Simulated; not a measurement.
## How close does DFT come to the measured hyperfine parameters of K3VS4?

**Measured values to compare with.**

“Optical and Electrical Properties of A3[VS4] (A = Na, K) Synthesized via a Straightforward and Scalable Solid-State Method”, 2024, pmc:11190978 reports, for a powder: |C_Q| of ⁵¹V 653 kHz at 300 K; η at V 0.546 at 300 K. On the |C_Q| of ⁵¹V: from a lineshape fit with four overlapping sites; possible small disorder or distortions in the lattice. On the η at V: from a lineshape fit with four overlapping sites; possible small disorder or distortions in the lattice.

Cell of run 1: a COD entry, atoms as given.

```cif
data_K3VS4
_symmetry_space_group_name_H-M 'Pnma'
_symmetry_Int_Tables_number 62
_cell_length_a 9.1430
_cell_length_b 10.5900
_cell_length_c 9.1070
_cell_angle_alpha 90.000
_cell_angle_beta 90.000
_cell_angle_gamma 90.000
loop_
_atom_site_label
_atom_site_type_symbol
_atom_site_symmetry_multiplicity
_atom_site_Wyckoff_symbol
_atom_site_fract_x
_atom_site_fract_y
_atom_site_fract_z
K1 K 8 d 0.0500 0.9580 0.2070
K9 K 4 c 0.1430 0.2500 0.4120
V V 4 c 0.2150 0.2500 0.9850
S17 S 4 c 0.0000 0.2500 0.0760
S21 S 4 c 0.2030 0.2500 0.7530
S25 S 8 d 0.3310 0.0940 0.0510
```

One atom of each set is listed.

All runs are DFT with the program (plane waves and PAW, scalar-relativistic unless spin–orbit coupling is named, Γ-centred meshes, Fermi–Dirac smearing) in this cell.

Run 1: PBE, atoms as given; 420 eV, 3×3×3 k-points, smearing 0.02 eV.
Run 2: PBE, atoms relaxed; 420 eV, 3×3×3 k-points, smearing 0.02 eV.
Run 3: r2SCAN, at the relaxed atoms; 500 eV, 3×3×3 k-points, smearing 0.02 eV.
Run 4: LDA, at the relaxed atoms; 420 eV, 3×3×3 k-points, smearing 0.02 eV.

Relaxed positions (PBE, cell held):

K1 (0.0519, 0.9545, 0.2078)
K9 (0.1398, 0.2500, 0.4132)
V (0.2170, 0.2500, 0.9856)
S17 (0.9991, 0.2500, 0.0790)
S21 (0.1989, 0.2500, 0.7497)
S25 (0.3314, 0.0820, 0.0526)

⁵¹V: I = 7/2, Q = -52.00 mb (Pyykkö 2018). C_Q = eQV_zz/h.

Q: How well do the runs reproduce the measured values?

A: 

```
    quantity  unit  measured  run 1  run 2  run 3  run 4
|C_Q| of ⁵¹V   MHz     0.653   1.20  0.814  0.791  0.803
      η at V     –     0.546   0.50   0.76   0.71   0.80
```

For the |C_Q| of ⁵¹V, the closest is run 3 (+21 %), the farthest run 1 (+84 %). For the η at V, the closest is run 1 (-0.05), the farthest run 4 (+0.25). Runs 1 and 2 differ in the positions of the atoms alone.

The runs hold the atoms at rest, while the measurements include thermal motion.

In runs 1, 4 the atoms aren't at the calculated equilibrium (largest force 2.2, 0.38 eV/Å).

Cost: 4 timed runs behind this (inputs of 32 atoms) needed 30 to 79 s of wall time each, on 4 threads of AMD EPYC 7R43 (Zen 3). Launch command: `dft run input.yaml --threads 4 --pin off --max-ram 10240MiB --backend cpu --events-out ev --progress --plain --runs-dir out`. The hosts were shared with other jobs. The program was a development build.
